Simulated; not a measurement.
Response of KLuS2 to small distortions

```yaml
crystal:
  lattice:
    - [1.97450, 1.13998, 7.29033]
    - [-1.97450, 1.13998, 7.29033]
    - [0.00000, -2.27996, 7.29033]
  atoms:
    - { symbol: K, position: [0.00000, 0.00000, 0.00000] }
    - { symbol: Lu, position: [0.50000, 0.50000, 0.50000] }
    - { symbol: S, position: [0.23369, 0.23369, 0.23369] }
    - { symbol: S, position: [0.76631, 0.76631, 0.76631] }
```

Atoms are numbered in the order listed.

The conventional cell has a = 3.949 Å, b = 3.949 Å, c = 21.871 Å, α = 90.00°, β = 90.00°, γ = 120.00°. K (atom 1) is surrounded by 6 S at 3.15 Å. Lu (atom 2) has 6 S at 2.71 Å as nearest neighbours. S (atom 3) is surrounded by 3 Lu at 2.71 Å.

The cell comes from COD entry 2105802, which wasn't checked; take it as a given geometry.

Spin–orbit coupling is left out, though it moves levels of the heavy atoms by tenths of an eV or more.

These are results of DFT, LDA, PAW with the program's default frozen-core files, scalar-relativistic, not measurements.

Numerical set-up: a Γ-centred 7×7×7 k mesh, Fermi–Dirac smearing of 0.01 eV, cutoff 420 eV, no spin polarisation; the PAW files were made with PBE, and the program remakes their frozen cores for this functional.

The unchanged cell is at -3.85 GPa.

x, y and z are the Cartesian axes of the cell as listed; fractional coordinates follow a strain, and an engineering shear is twice the off-diagonal strain component.

Q: One change gave: energy change +4.0 meV/atom; stress change (xx, yy, zz, yz, xz, xy) -0.07, 0.30, 0.13, -0.81, -0.99, -0.89 GPa, compression positive; change of the force on S3 (-0.106, -0.088, 0.012) eV/Å; gap on the k mesh 2.12 → 2.08 eV. Which change was it?
A. equal xy, yz and zx engineering shear strains of -2 %
B. equal xy, yz and zx engineering shear strains of +2 %
C. equal xy, yz and zx engineering shear strains of +1 %
D. equal xy, yz and zx engineering shear strains of -1 %

A: B. For equal xy, yz and zx engineering shear strains of -2 %: energy change +4.4 meV/atom; stress change (xx, yy, zz, yz, xz, xy) 0.36, -0.12, 0.13, 0.89, 1.13, 0.99 GPa, compression positive; change of the force on S3 (0.122, 0.100, 0.013) eV/Å; gap on the k mesh 2.12 → 2.06 eV. For equal xy, yz and zx engineering shear strains of -1 %: energy change +1.1 meV/atom; stress change (xx, yy, zz, yz, xz, xy) 0.14, -0.08, 0.03, 0.43, 0.54, 0.48 GPa, compression positive; change of the force on S3 (0.059, 0.049, 0.003) eV/Å; gap on the k mesh 2.12 → 2.09 eV. For equal xy, yz and zx engineering shear strains of +1 %: energy change +1.0 meV/atom; stress change (xx, yy, zz, yz, xz, xy) -0.07, 0.13, 0.03, -0.41, -0.51, -0.46 GPa, compression positive; change of the force on S3 (-0.055, -0.046, 0.003) eV/Å; gap on the k mesh 2.12 → 2.10 eV.

Run times: 5 timed runs behind this (inputs of 4 atoms) took 25 to 41 s of wall time each (median 28 s), on one thread of AMD EPYC 7R43 (Zen 3) or Intel Xeon 6975P-C (Granite Rapids). Launch command: `dft run input.yaml --threads 1 --pin off --max-ram 4096MiB --backend cpu --events-out ev --progress --plain --runs-dir out`. The hosts were shared, and the program was a development build.
